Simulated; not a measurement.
# B2W (P6/mmm): settings compared

One crystal, B2W, is run at these levels: r2SCAN, PBE; tasks: single point, equation of state, phonons.

Everything below comes from runs of the program. Logs are shortened: lines on timing, memory, paths and dates and some standing lists are left out, and cuts for length are marked.

**1. The structure**

The structure is hexagonal, space group P6/mmm (No. 191). The conventional cell has a = 3.020 Å, b = 3.020 Å, c = 3.050 Å, α = 90.00°, β = 90.00°, γ = 120.00°. W (site symmetry 6/mmm) is surrounded by 12 B at 2.32 Å. B (site symmetry -6m2) has 3 B at 1.74 Å as nearest neighbours.

**2. Single point, r2SCAN, 7.55 Å³/atom (volume scaled by 0.94)**

Contents of input.yaml:

```yaml
crystal:
  lattice:
    - [2.9583500483, 0.0, 0.0]
    - [-1.4791750242, 2.5620062951, 0.0]
    - [0.0, 0.0, 2.9877376316]
  atoms:
    - { symbol: W, position: [0.0, 0.0, 0.0] }
    - { symbol: B, position: [0.6666666667, 0.3333333333, 0.5] }
    - { symbol: B, position: [0.3333333333, 0.6666666667, 0.5] }
hamiltonian:
  xc: r2scan
  pseudopotentials: { kind: paw }
kpoints:
  mp_grid: { grid: [10, 10, 9] }
scf:
  occupations: { method: fermi_dirac, width: 0.05 }
output:
  forces: true
  stress: true
  eigenvalues: true
```

Potentials or basis: built-in PAW.

Run with:

```bash
dft run input.yaml --threads 2 --pin off --max-ram 5632MiB --backend cpu --events-out ev --progress --plain --runs-dir out
```

The program printed:

```text
Warning: RAYON_NUM_THREADS=2 ignored (pool sized by the plan → 2); use --threads N
Engine: dft, x86_64-unknown-linux-gnu
Pseudopotentials: kind: paw
Pseudopotential: W, paw, valence charge 14, recommended cutoff 500 eV (meta_gga), W.paw
Pseudopotential: B, paw, valence charge 3, recommended cutoff 500 eV (meta_gga), B.paw
Functional definition: r2SCAN
  parameter k0 = 0.174
  parameter k1 = 0.065
  parameter a1 = 4.9479
  exchange = r2scan_x(k0 = k0, k1 = k1, a1 = a1)
  correlation = r2scan_c
Crystal: 3 atoms, lattice volume = 22.645 Å³
Basis set: ecut = 500 eV, 587 PW (Γ), exchange–correlation on 96×96×96 points (64 copies of the dense FFT grid, shifted against one another)
Bands: 14, of which v1, the nominal top of the filled ones, is band 10 counted from 1 (9 counted from 0)
Symmetry: 24 space group operations
Space group: P6/mmm (ITA 191), of the structure as read, at distance tolerance 2.8e-5 Å
k-points: 70 of 900
Non-local potential: W, projectors of the file, l = 0: 3, l = 1: 2, l = 2: 2, l = 3: 1
Non-local potential: B, projectors of the file, l = 0: 2, l = 1: 2, l = 2: 1
PAW form: soft (Blöchl's): semilocal exchange-correlation on the pseudo side does not see the compensation charge
PAW frozen core: W, regenerated for the run's functional (the file was generated under x = pbe(κ = 0.804, μ = 0.2195149727645171), c = pbe(β = 0.06672455060314922))
PAW frozen core: B, regenerated for the run's functional (the file was generated under x = pbe(κ = 0.804, μ = 0.2195149727645171), c = pbe(β = 0.06672455060314922))
PAW one-centre angular grid: W, 590 points (default); XC on 160 Gauss nodes
PAW one-centre angular grid: B, 302 points (default); XC on 160 Gauss nodes
Initial density: superposition of atomic densities (neutral atoms: chi_scale 0, normalization atom), corrected by the library's trained network
Initial wavefunctions: pseudopotential atomic-orbital guess
Functional: x = r2scan, c = r2scan; τ floored in thin density (d = 2e-4 eV/Å³)
SCF iter   1: F=—  HF=-10709.767530 eV  |F-HF|=—  |Δ(HF+E_count)|=         —  Δρ=8.32e-3  dr2=1.36e-2  dr2_τ=4.79e-1  ethr=1.77e-3  ⟨swp⟩=5.9  Hψ=5875  notcnv=0
preconditioner: auto → none  [metal: Δε(μ)=0.006 eV  Ē_g=11.579 eV  σ=0.050 eV  W_gap=0.03  n_scr=8 (ndim 8)  ℏωp=27.0 eV  f_vac=0.000  D(μ)=1.07/eV (n_scr^D=8)  sad-step TF]
SCF iter   2: F=—  HF=-10709.858117 eV  |F-HF|=—  |Δ(HF+E_count)|=   9.06e-2  Δρ=5.27e-3  dr2=3.11e-3  dr2_τ=2.20e-4  ethr=6.79e-5  ⟨swp⟩=2.0  Hψ=2241  notcnv=0  defer=5
SCF iter   3: F=—  HF=-10709.858774 eV  |F-HF|=—  |Δ(HF+E_count)|=   6.58e-4  Δρ=9.46e-4  dr2=2.08e-4  dr2_τ=6.80e-5  ethr=1.55e-5  ⟨swp⟩=2.1  Hψ=1436  notcnv=0  defer=5
SCF iter   4: F=—  HF=-10709.858733 eV  |F-HF|=—  |Δ(HF+E_count)|=   4.13e-5  Δρ=3.29e-4  dr2=9.84e-6  dr2_τ=3.31e-6  ethr=1.04e-6  ⟨swp⟩=2.9  Hψ=1626  notcnv=0  defer=5
SCF iter   5: F=—  HF=-10709.858738 eV  |F-HF|=—  |Δ(HF+E_count)|=   4.63e-6  Δρ=7.65e-5  dr2=5.01e-7  dr2_τ=2.20e-7  ethr=4.92e-8  ⟨swp⟩=2.4  Hψ=1524  notcnv=0  defer=5
SCF iter   6: F=-10709.858738 eV  HF=-10709.858738 eV  |F-HF|=2.42e-8  |Δ(HF+E_count)|=   2.61e-7  Δρ=3.15e-5  dr2=9.64e-8  dr2_τ=8.99e-9  ethr=5.00e-10  ⟨swp⟩=6.6  Hψ=4706  notcnv=0
SCF 1 converged in 6 iterations: F = -10709.858738 eV  dr2 = 9.64e-8
SCF converged after 6 iterations
Free energy (F): -10709.858738 eV
Harris-Foulkes:  -10709.858738 eV  (|F-HF|=2.42e-8)
Internal energy: -10709.850396 eV  (E = F + TS)
E sigma→0 (E₀):  -10709.854567 eV
Entropy (-TS):   -0.008342 eV (-2.781 meV/atom)
Fermi energy:    24.466132 eV
--- Per-component energies (eV) ---
  E_band       = -6.247862
  E_kinetic    = 574.037527
  E_local      = -583.665397  (includes V_loc(G=0)·N_el)
  E_nonlocal   = 24.069717
  E_hartree    = 228.325763
  E_xc         = -319.895594
  E_vxc        = -354.479169  (∫ρ·V_xc dr)
  E_paw        = -8755.071787  (= ΣΔE_a)
  E_vpaw       = -140.904543  (= ΣTr[D̂ρ^β])
  E_aug_tail   = -0.000056  (compensation charges beyond the density's cutoff)
  E_vtau       = 18.042589  (kinetic-family band-sum trace: ∫τ·v_τ [+ j·A + Jᵃ·Aᵃ] dr)
  E_ewald      = -1877.025736
  E_core_change = -0.624833  (= ΣΔE_core)
  E_smearing   = -0.008342  (= −TS)
  E_closure    = 0.000000  (closes the sum)
  Σ components = -10709.858738   (vs F -10709.858738, Δ=0.00e0)
--- Forces (eV/Å), atoms counted from 1 ---
  atom   1  W      0.00000000     0.00000000     0.00000000
  atom   2  B      0.00000000     0.00000000     0.00000000
  atom   3  B     -0.00000000    -0.00000000     0.00000000
  max |Σ_I F_I| component: 1.85e-17 eV/Å
--- Stress (GPa, compression-positive) ---
       60.065123       0.000000       0.000000
       -0.000000      60.065123       0.000000
        0.000000       0.000000      76.607025
  P = ⅓ Tr σ = 65.5791 GPa (655.791 kbar)
--- Band table (eV; the first three rows and the last of 70) ---
  k-point 0: bands = ["-52.6307", "-16.4195", "-16.0859", "-16.0859", "6.0611", "17.4393", "17.4393", "17.5120", "20.3333", "24.9307", "24.9307", "28.1817", "28.1817", "28.3087"]
  k-point 1: bands = ["-52.6276", "-16.4910", "-16.0795", "-16.0795", "6.3538", "16.9001", "17.6348", "17.6348", "20.8267", "23.7451", "23.7451", "27.6014", "27.6014", "28.3669"]
  k-point 2: bands = ["-52.6199", "-16.6682", "-16.0632", "-16.0632", "7.1777", "15.4987", "18.2180", "18.2180", "22.0482", "22.1356", "22.1356", "25.9429", "25.9429", "28.2140"]
  k-point 69: bands = ["-52.5448", "-16.7878", "-16.6379", "-16.4898", "10.8282", "11.8647", "16.1703", "17.4253", "17.6235", "26.4948", "28.7913", "29.1000", "29.4130", "30.8203"]
```

It took 7.1 s on 2 threads of Intel Xeon at 2.50GHz (Skylake/Cascade Lake), shared host; peak memory 0.39 GiB.

What came out:

- Free energy: -10709.8587 eV
- Pressure: 65.6 GPa
- Band gap on the k mesh: none (metal or under the smearing width)

Caveat: the PAW data sets come from PBE, with cores solved anew for the run's functional, which leaves a small shift of forces and pressure.

**3. Single point, r2SCAN, 7.71 Å³/atom (volume scaled by 0.96)**

Changes to input.yaml since step 2:

```diff
@@ -2,5 +2,5 @@
   lattice:
-    - [2.9583500483, 0.0, 0.0]
-    - [-1.4791750242, 2.5620062951, 0.0]
-    - [0.0, 0.0, 2.9877376316]
+    - [2.9791841858, 0.0, 0.0]
+    - [-1.4895920929, 2.5800491874, 0.0]
+    - [0.0, 0.0, 3.0087787307]
   atoms:
```

Potentials or basis: built-in PAW.

Run with:

```bash
dft run input.yaml --threads 2 --pin off --max-ram 5632MiB --backend cpu --events-out ev --progress --plain --runs-dir out
```

Wall time 7.3 s (2 threads of Intel Xeon at 2.50GHz (Skylake/Cascade Lake), shared host); peak memory 0.4 GiB.

Results (log left out):

```
Free energy            : -10710.0376 eV
Pressure               : 53.6 GPa
Band gap on the k mesh : none (metal or under the smearing width)
```

Caveat: the PAW data sets come from PBE, with cores solved anew for the run's functional, which leaves a small shift of forces and pressure.

**4. Single point, r2SCAN, 7.87 Å³/atom (volume scaled by 0.98)**

Changes to input.yaml since step 3:

```diff
@@ -2,5 +2,5 @@
   lattice:
-    - [2.9791841858, 0.0, 0.0]
-    - [-1.4895920929, 2.5800491874, 0.0]
-    - [0.0, 0.0, 3.0087787307]
+    - [2.9997309329, 0.0, 0.0]
+    - [-1.4998654665, 2.5978431924, 0.0]
+    - [0.0, 0.0, 3.0295295846]
   atoms:
```

Run with:

```bash
dft run input.yaml --threads 2 --pin off --max-ram 5632MiB --backend cpu --events-out ev --progress --plain --runs-dir out
```

Wall time 8.1 s (2 threads of Intel Xeon at 2.50GHz (Skylake/Cascade Lake), shared host); peak memory 0.4 GiB.

It converged, with:

| Property | Result |
| --- | --- |
| Free energy | -10710.1819 eV |
| Pressure | 42.6 GPa |
| Band gap on the k mesh | none (metal or under the smearing width) |

Caveat: the PAW data sets come from PBE, with cores solved anew for the run's functional, which leaves a small shift of forces and pressure.

**5. Single point, r2SCAN, 8.03 Å³/atom**

Changes to input.yaml since step 4:

```diff
@@ -2,5 +2,5 @@
   lattice:
-    - [2.9997309329, 0.0, 0.0]
-    - [-1.4998654665, 2.5978431924, 0.0]
-    - [0.0, 0.0, 3.0295295846]
+    - [3.02, 0.0, 0.0]
+    - [-1.51, 2.6153967194, 0.0]
+    - [0.0, 0.0, 3.05]
   atoms:
@@ -20 +20,5 @@
   eigenvalues: true
+  write_density: true
+  write_potential: true
+  elf: true
+  volumetric_format: npy
```

Run with:

```bash
dft run input.yaml --threads 2 --pin off --max-ram 5632MiB --backend cpu --events-out ev --progress --plain --runs-dir out
```

Run time: 11 s. Hardware: 2 threads of Intel Xeon at 2.50GHz (Skylake/Cascade Lake), shared host; peak memory 0.4 GiB.

Results (log left out):

| Property | Result |
| --- | --- |
| Free energy | -10710.2949 eV |
| Pressure | 32.7 GPa |
| Band gap on the k mesh | none (metal or under the smearing width) |

Caveat: the PAW data sets come from PBE, with cores solved anew for the run's functional, which leaves a small shift of forces and pressure.

**6. Single point, r2SCAN, 8.19 Å³/atom (volume scaled by 1.02)**

Changes to input.yaml since step 5:

```diff
@@ -2,5 +2,5 @@
   lattice:
-    - [3.02, 0.0, 0.0]
-    - [-1.51, 2.6153967194, 0.0]
-    - [0.0, 0.0, 3.05]
+    - [3.0400005829, 0.0, 0.0]
+    - [-1.5200002914, 2.6327177323, 0.0]
+    - [0.0, 0.0, 3.0701992642]
   atoms:
@@ -20,5 +20 @@
   eigenvalues: true
-  write_density: true
-  write_potential: true
-  elf: true
-  volumetric_format: npy
```

Potentials or basis: built-in PAW.

Run with:

```bash
dft run input.yaml --threads 2 --pin off --max-ram 5632MiB --backend cpu --events-out ev --progress --plain --runs-dir out
```

Run time: 7.7 s. Hardware: 2 threads of Intel Xeon at 2.50GHz (Skylake/Cascade Lake), shared host; peak memory 0.4 GiB.

Results (log left out):

```
Free energy            : -10710.3794 eV
Pressure               : 23.7 GPa
Band gap on the k mesh : none (metal or under the smearing width)
```

Caveat: the PAW data sets come from PBE, with cores solved anew for the run's functional, which leaves a small shift of forces and pressure.

**7. Single point, r2SCAN, 8.35 Å³/atom (volume scaled by 1.04)**

Changes to input.yaml since step 6:

```diff
@@ -2,5 +2,5 @@
   lattice:
-    - [3.0400005829, 0.0, 0.0]
-    - [-1.5200002914, 2.6327177323, 0.0]
-    - [0.0, 0.0, 3.0701992642]
+    - [3.0597413995, 0.0, 0.0]
+    - [-1.5298706998, 2.649813781, 0.0]
+    - [0.0, 0.0, 3.0901361817]
   atoms:
```

Run with:

```bash
dft run input.yaml --threads 2 --pin off --max-ram 5632MiB --backend cpu --events-out ev --progress --plain --runs-dir out
```

It took 8.4 s on 2 threads of Intel Xeon at 2.50GHz (Skylake/Cascade Lake), shared host; peak memory 0.4 GiB.

It converged, with:

| Item | Value |
| --- | --- |
| Free energy | -10710.4380 eV |
| Pressure | 15.4 GPa |
| Band gap on the k mesh | none (metal or under the smearing width) |

Caveat: the PAW data sets come from PBE, with cores solved anew for the run's functional, which leaves a small shift of forces and pressure.

**8. Single point, r2SCAN, 8.51 Å³/atom (volume scaled by 1.06)**

Changes to input.yaml since step 7:

```diff
@@ -2,5 +2,5 @@
   lattice:
-    - [3.0597413995, 0.0, 0.0]
-    - [-1.5298706998, 2.649813781, 0.0]
-    - [0.0, 0.0, 3.0901361817]
+    - [3.0792307237, 0.0, 0.0]
+    - [-1.5396153619, 2.6666920308, 0.0]
+    - [0.0, 0.0, 3.1098191084]
   atoms:
```

Run with:

```bash
dft run input.yaml --threads 2 --pin off --max-ram 5632MiB --backend cpu --events-out ev --progress --plain --runs-dir out
```

Wall time 7.5 s (2 threads of Intel Xeon at 2.50GHz (Skylake/Cascade Lake), shared host); peak memory 0.4 GiB.

Results (log left out):

```yaml
Free_energy: -10710.4730 eV
Pressure: 8.0 GPa
Band_gap_on_the_k_mesh: none (metal or under the smearing width)
```

Caveat: the PAW data sets come from PBE, with cores solved anew for the run's functional, which leaves a small shift of forces and pressure.

**9. Equation of state, r2SCAN**

Potentials or basis: built-in PAW.

No new run: the results of the series are fitted here.

What came out:

| Quantity | Value |
| --- | --- |
| Equilibrium volume | 8.70 Å³/atom (rough: see the caveat) |
| Bulk modulus at fixed shape and positions | 347 GPa (rough) |

Energy against volume, from the lowest point:
| volume (Å³/atom) | energy (meV/atom) |
| --- | --- |
| 7.548 | 204.75 |
| 7.709 | 145.14 |
| 7.870 | 97.03 |
| 8.030 | 59.36 |
| 8.191 | 31.19 |
| 8.351 | 11.66 |
| 8.512 | 0.00 |

Caveat: the minimum lies near or beyond the end of the volumes run; the cell was scaled at fixed shape and fractional positions, which overstates the stiffness of a crystal with free parameters, most of all of layers and chains; the PAW data sets were made with another functional, which shifts forces and pressure a little. The run has no spin-orbit coupling, so splittings on W are missing.

**10. Phonons, PBE**

Contents of input.yaml:

```yaml
crystal:
  lattice:
    - [3.02, 0.0, 0.0]
    - [-1.51, 2.6153967194, 0.0]
    - [0.0, 0.0, 3.05]
  atoms:
    - { symbol: W, position: [0.0, 0.0, 0.0] }
    - { symbol: B, position: [0.6666666667, 0.3333333333, 0.5] }
    - { symbol: B, position: [0.3333333333, 0.6666666667, 0.5] }
hamiltonian:
  xc: pbe
  pseudopotentials: { kind: paw }
kpoints:
  mp_grid: { grid: [10, 10, 8] }
scf:
  occupations: { method: fermi_dirac, width: 0.05 }
phonons:
  method: dfpt
```

Potentials or basis: built-in PAW.

Run with:

```bash
dft run input.yaml --threads 2 --pin off --max-ram 5632MiB --backend cpu --events-out ev --progress --plain --runs-dir out
```

The program printed:

```text
Warning: RAYON_NUM_THREADS=2 ignored (pool sized by the plan → 2); use --threads N
zone centre: on kpoints.mp_grid the ground state, and the responses unless they are solved on pairs of k-points, stand on 155 of the mesh's 800 k-points, reduced under 4 symmetry operations, with k and −k counted as one. Each operation leaves every solved displacement unchanged or reverses it
[... 2 set-up lines as earlier in the session ...]
Pseudopotential: W, paw, valence charge 14, recommended cutoff 420 eV (normal), W.paw
Pseudopotential: B, paw, valence charge 3, recommended cutoff 420 eV (normal), B.paw
Functional definition: PBE
  parameter kappa = 0.804
  parameter beta = 0.06672455060314922
  exchange = pbe_x(kappa = kappa, mu = beta*pi^2/3)
  correlation = pbe_c(beta = beta)
Crystal: 3 atoms, lattice volume = 24.090 Å³
Basis set: ecut = 420 eV, 467 PW (Γ), exchange–correlation on 48×48×48 points (8 copies of the dense FFT grid, shifted against one another)
Bands: 14, of which v1, the nominal top of the filled ones, is band 10 counted from 1 (9 counted from 0)
[... 1 set-up line as earlier in the session ...]
k-points: 155 of 800 (irreducible under 4 space group operations, time reversal used)
[... 3 set-up lines as earlier in the session ...]
PAW one-centre angular grid: W, 590 points (default); XC on 64 Gauss nodes
PAW one-centre angular grid: B, 110 points (default); XC on 64 Gauss nodes
[... 2 set-up lines as earlier in the session ...]
Functional: x = pbe(κ = 0.804, μ = 0.2195149727645171), c = pbe(β = 0.06672455060314922)
[... 13 lines left out ...]
Free energy (F): -10696.558448 eV
Harris-Foulkes:  -10696.558448 eV  (|F-HF|=7.28e-12)
Internal energy: -10696.548887 eV  (E = F + TS)
E sigma→0 (E₀):  -10696.553668 eV
Entropy (-TS):   -0.009560 eV (-3.187 meV/atom)
Fermi energy:    22.924930 eV
--- Per-component energies (eV) ---
  E_band       = -15.833329
  E_kinetic    = 566.418431
  E_local      = -628.065382  (includes V_loc(G=0)·N_el)
  E_nonlocal   = 23.045182
  E_hartree    = 238.849289
  E_xc         = -337.242435
  E_vxc        = -323.087892  (∫ρ·V_xc dr)
  E_paw        = -8720.845569  (= ΣΔE_a)
  E_vpaw       = -131.842175  (= ΣTr[D̂ρ^β])
  E_aug_tail   = -0.000066  (compensation charges beyond the density's cutoff)
  E_ewald      = -1838.708337
  E_smearing   = -0.009560  (= −TS)
  E_closure    = 0.000000  (closes the sum)
  Σ components = -10696.558448   (vs F -10696.558448, Δ=0.00e0)
--- Band table (eV; the first three rows and the last of 155) ---
  k-point 0: bands = ["-52.1994", "-16.5897", "-16.3076", "-16.3076", "6.1120", "16.6085", "16.6085", "16.7046", "19.1517", "23.2889", "23.2889", "26.2640", "26.2640", "26.3706"]
  k-point 1: bands = ["-52.1969", "-16.6552", "-16.3017", "-16.3017", "6.4356", "15.9652", "16.8316", "16.8316", "19.7277", "22.0797", "22.0797", "25.5105", "25.5105", "26.5289"]
  k-point 2: bands = ["-52.1907", "-16.8103", "-16.2876", "-16.2876", "7.3382", "14.3862", "17.4953", "17.4953", "20.5417", "20.5417", "21.0673", "23.7941", "23.7941", "26.3888"]
  k-point 154: bands = ["-52.1455", "-16.8957", "-16.7545", "-16.5018", "10.0536", "12.5441", "15.4257", "15.7250", "16.8248", "24.7761", "25.4145", "26.1625", "28.0902", "28.6280"]
--- Phonons (Γ-DFPT): 4 representative perturbations + reference, on 155 of 800 k-points (Σ response iterations 12) ---
  k mesh reduced under 4 symmetry operations, with k and −k counted as one. Each operation leaves every solved displacement unchanged or reverses it
  ASR residual: 1.760e-4 → 0.000e0 eV/Å²; symmetrization residual: 8.811e-7 eV/Å²
  ASR residual per site (eV/Å²): 1.76e-4 5.04e-6 5.04e-6
  Γ frequencies (cm⁻¹): 0.00 0.00 0.00 312.79 312.79 538.08 593.37 889.30 889.30
  non-analytic LO–TO correction: not included (Born effective charges unavailable; polar crystals: no LO–TO splitting at Γ)
```

Run time: 38 s. Hardware: 2 threads of Intel Xeon at 2.50GHz (Skylake/Cascade Lake), shared host; peak memory 0.49 GiB.

Results:

- Free energy: -10696.5584 eV
- Band gap on the k mesh: none (metal or under the smearing width)
- Highest phonon frequency at Γ: 889 cm⁻¹

Phonon frequencies in cm⁻¹ (negative: imaginary):
| q point | frequencies |
| --- | --- |
| (0.000, 0.000, 0.000) | 0 0 0 313 313 538 593 889 889 |
